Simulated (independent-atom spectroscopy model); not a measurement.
# CeScSi: neutron scattering length density

Material: CeScSi, density 4.864 g/cm³ (from a cell in the Crystallography Open Database). Computed from tabulated neutron scattering lengths and cross sections; absorption goes as the wavelength, and magnetic scattering is left out.

Input settings:

```yaml
task: "neutron"
elements: ["Ce", "Sc", "Si"]
counts: [1, 1, 1]
density: 4.864   # g/cm^3
wavelength: 6.0   # A
hydrogen: "none present"
```

Wavelength 6 Å.

- Scattering length density: 2.90 × 10⁻⁶ Å⁻²
- Critical q: 0.0121 Å⁻¹
- Absorption coefficient: 1.30 cm⁻¹
- Incoherent coefficient: 0.0619 cm⁻¹
- N × coherent cross section (no crystal structure): 0.331 cm⁻¹
- 1/e length, absorption and incoherent: 7.36 mm
- X-ray scattering length density at Cu Kα (rₑNΣf₁, Henke): 35.5 × 10⁻⁶ Å⁻²
